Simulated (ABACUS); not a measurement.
**MgSe in ABACUS: the effect of functional**

Crystal: MgSe.

```xyz
2
Lattice="0.0000 2.9083 2.9083 2.9083 0.0000 2.9083 2.9083 2.9083 0.0000" Properties=species:S:1:pos:R:3 pbc="T T T"
Se    4.3625    4.3625    4.3625
Mg    0.0000    0.0000    0.0000
```

The cell comes from a database or a generator and needn't be the stable form of this composition.

The cell isn't the ideal one: volume scaled by 0.94.

Alike in all runs:

* Program: ABACUS 3.10.1
* Task: equation of state
* Potentials or basis: SG15 ONCV 1.2 PBE
* Cutoff: 1184 eV
* Density cutoff: 4735 eV
* Basis: plane waves
* k mesh: 6 × 6 × 6
* Occupations: fermi-dirac, width 0.05 eV
* Spin: no spin polarisation

```tsv
functional	gap on the mesh (eV)	pressure (GPa)
LDA	2.61	2.4
PBEsol	?	?
TPSS	3.15	5.1
SCAN	3.55	4.0
```

Problem. What does the run with functional PBEsol give?

Solution. gap on the mesh 2.74 eV; pressure 4.0 GPa.

Caveats: the potentials were made for another functional, which shifts forces and pressure.

A k mesh can miss the band edges.

Wall times with 2 atoms in the input: LDA equation of state, 9.8 s; PBEsol equation of state, 10 s; SCAN equation of state, 37 s; TPSS equation of state, 43 s. They ran on 4 MPI ranks of Intel Xeon Platinum 8375C (Ice Lake). Each time covers all that its run computed. The hosts were shared with other jobs, which can slow a run.
